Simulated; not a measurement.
# K$_{2}$ReBr$_{6}$ in the program, settings compared

input.yaml:

```yaml
crystal:
  lattice:
    - [0.0, 5.189693, 5.189693]
    - [5.189693, 0.0, 5.189693]
    - [5.189693, 5.189693, 0.0]
  atoms:
    - { symbol: Re, position: [0.0, 0.0, 0.0] }
    - { symbol: Br, position: [0.761, 0.239, 0.239] }
    - { symbol: Br, position: [0.239, 0.761, 0.239] }
    - { symbol: Br, position: [0.239, 0.761, 0.761] }
    - { symbol: Br, position: [0.761, 0.239, 0.761] }
    - { symbol: Br, position: [0.239, 0.239, 0.761] }
    - { symbol: Br, position: [0.761, 0.761, 0.239] }
    - { symbol: K, position: [0.25, 0.25, 0.25] }
    - { symbol: K, position: [0.75, 0.75, 0.75] }
  symmetry: { tolerance: 0.0003 }
kpoints:
  mp_grid: { grid: [3, 3, 3], shift: [0, 0, 0] }
magnetization:
  spin_polarized: false
scf:
  occupations: { method: fermi_dirac }
hamiltonian:
  pseudopotentials: { kind: paw }
  xc: pbe
basis:
  ecutwfc: 420
output:
  forces: true
  stress: true
  eigenvalues: true
```

The command:

```bash
dft run input.yaml --threads 1 --pin off --max-ram 2560MiB --backend cpu --events-out ev --progress --plain --runs-dir out
```

Origin of the cell: a database entry, scaled a little.

The smearing width isn't typed, so it takes its default of 0.1 eV.

Output of this run (shortened):

```
SCF iter   1: F=—  HF=-30650.971647 eV  Δρ=5.73e-4  dr2=3.57e-4  defer=1
SCF iter   2: F=—  HF=-30650.978622 eV  Δρ=4.34e-4  dr2=1.32e-3  defer=1
SCF iter   3: F=—  HF=-30650.978474 eV  Δρ=2.92e-4  dr2=6.66e-4  defer=1
SCF iter   4: F=—  HF=-30650.978426 eV  Δρ=1.91e-4  dr2=3.53e-4  defer=1
SCF iter   5: F=—  HF=-30650.978380 eV  Δρ=1.15e-4  dr2=6.76e-5  defer=1
SCF iter   6: F=—  HF=-30650.978273 eV  Δρ=2.46e-5  dr2=5.22e-6  defer=1
SCF iter   7: F=—  HF=-30650.978273 eV  Δρ=8.48e-6  dr2=3.43e-7  defer=1
SCF iter   8: F=-30650.978273 eV  HF=-30650.978273 eV  Δρ=1.51e-6  dr2=5.95e-9
SCF 1 converged in 8 iterations: F = -30650.978273 eV  dr2 = 5.95e-9
SCF converged after 8 iterations
Free energy (F): -30650.978273 eV
Harris-Foulkes:  -30650.978273 eV  (|F-HF|=3.42e-9)
Internal energy: -30650.702959 eV  (E = F + TS)
E sigma→0 (E₀):  -30650.840616 eV
Entropy (-TS):   -0.275314 eV (-30.590 meV/atom)
Fermi energy:    4.598822 eV
--- Per-component energies (eV) ---
  E_band       = -654.786682
  E_kinetic    = 1847.181584
  E_local      = -4900.652547  (includes V_loc(G=0)·N_el)
  E_nonlocal   = 498.383067
  E_hartree    = 1711.388992
  E_xc         = -2258.463585
  E_vxc        = -1251.656039  (∫ρ·V_xc dr)
  E_paw        = -23703.193572  (= ΣΔE_a)
  E_vpaw       = -270.824548  (= ΣTr[D̂ρ^β])
  E_aug_tail   = -0.000082  (compensation charges beyond the density's cutoff)
  E_ewald      = -3845.346816
  E_smearing   = -0.275314  (= −TS)
  Σ components = -30650.978273   (vs F -30650.978273, Δ=0.00e0)
--- Forces (eV/Å), atoms counted from 1 ---
  atom   1  Re    -0.000000     0.000000     0.000000
  atom   2  Br     0.428705    -0.000000    -0.000000
  atom   3  Br     0.000000     0.428705    -0.000000
  atom   4  Br    -0.428705    -0.000000     0.000000
  atom   5  Br     0.000000    -0.428705     0.000000
  atom   6  Br    -0.000000    -0.000000     0.428705
  atom   7  Br    -0.000000     0.000000    -0.428705
  atom   8  K      0.000000    -0.000000    -0.000000
  atom   9  K      0.000000     0.000000    -0.000000
  max |Σ_I F_I| component: 2.15e-16 eV/Å
--- Stress (GPa, compression-positive) ---
        1.543926      -0.000000       0.000000
       -0.000000       1.543926       0.000000
        0.000000      -0.000000       1.543926
  P = ⅓ Tr σ = 1.5439 GPa (15.439 kbar)
```

The same input was run again with these changes:

1. `scf.initial_density.chi_scale` default → 0.3; `hamiltonian.hubbard` default → { sites: [{ species: Re, l: d, u_eff: 8.0 }], double_counting: fll }
2. `scf.occupations.method` fermi_dirac → methfessel_paxton; `scf.occupations.width` default → 0.025; `basis.xc_grid` default → 3
3. `hamiltonian.hubbard` default → { sites: [{ species: Re, l: d, u_eff: 5.0 }], double_counting: fll }; `hamiltonian.xc` pbe → rpbe
4. `scf.convergence.dr2_threshold` default → 0.0; `scf.max_iter` default → 60

```
 run            end  SCF iterations  P (GPa)  max force component (eV/Å)  moment (μB)  ΔE(σ→0) (meV/atom)
base      converged               8     1.54                       0.429            –                   0
   1      converged              13     1.75                       0.614            –                   –
   2      converged               9     1.35                       0.426            –                1.41
   3      converged              11     3.24                       0.561            –                   –
   4  input refused               0        –                           –            –                   –
```

Energies are compared only where functional, datasets, charge and starting cell are the same.

Caveats of the base run: no moments, though an odd count or open d shells may carry them; no spin-orbit coupling, though heavy elements are present; the k mesh is coarse if the cell is a metal.

Run 3: forces of this functional can be a tenth off on datasets made under PBE.

Time of the base run: 4.5 s on 1 thread of Arm Neoverse V1, with other jobs on the host, peak memory 0.48 GiB, from the program's own first density.
